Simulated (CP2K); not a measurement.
# Sn2Pt under changes of volume

One of the cells (22.102 Å³/atom); the others are scaled copies at fixed shape and fractional positions:

```
CELL_PARAMETERS angstrom
4.54316 0.00000 0.00000
2.27158 3.93449 0.00000
2.27158 1.31150 3.70948
ATOMIC_POSITIONS crystal
Pt 0.00000 0.00000 0.00000
Sn 0.75000 0.75000 0.75000
Sn 0.25000 0.25000 0.25000
```

- Program: CP2K 2026.2
- Functional: PBEsol
- Potentials or basis: POTENTIAL_UZH Pt GTH-PBE-q18, Sn GTH-PBE-q4; TZVP-MOLOPT-PBE-GTH basis
- Density cutoff: 6123 eV
- k mesh: 7 × 7 × 7
- Occupations: fermi-dirac, width 0.1 eV
- Spin: no spin polarisation

```tsv
volume (Å³/atom)	energy over the lowest point (meV/atom)	pressure (GPa)
20.776	110.13	15.3
21.218	?	?
21.660	43.73	8.9
22.102	22.83	6.2
22.544	9.05	3.8
22.986	1.66	1.6
23.428	0.00	-0.3
```

Question: What does the run at 21.218 Å³/atom give?

Answer: Energy over the lowest point 72.62 meV/atom; pressure 11.9 GPa.

Worked out: A Birch-Murnaghan fit of order 3 (a polynomial in V^(-2/3)) to the other rows has its minimum at 23.34 Å³/atom with B0 = V·E''(V) = 101 GPa and B' = 4.6. It gives 72.52 meV/atom at 21.218 Å³/atom, against the run's 72.62, and -dE/dV = 12.0 GPa, against 11.9.

Energies are extrapolated to zero smearing.

Caveats: the potentials were made for another functional, which shifts forces and pressure; the basis of atomic orbitals isn't converged, which shifts pressures, moduli and gaps.

Timing: 7 timed runs behind this (PBEsol single point; inputs of 3 atoms) needed 23 to 29 s of wall time each (median 25 s), on one thread of AMD EPYC 9R45 (Zen 5). Launch command: `OMP_NUM_THREADS=1 cp2k.psmp -i sn2pt_eos.inp -o sn2pt_eos.out`. The hosts were shared with other jobs.
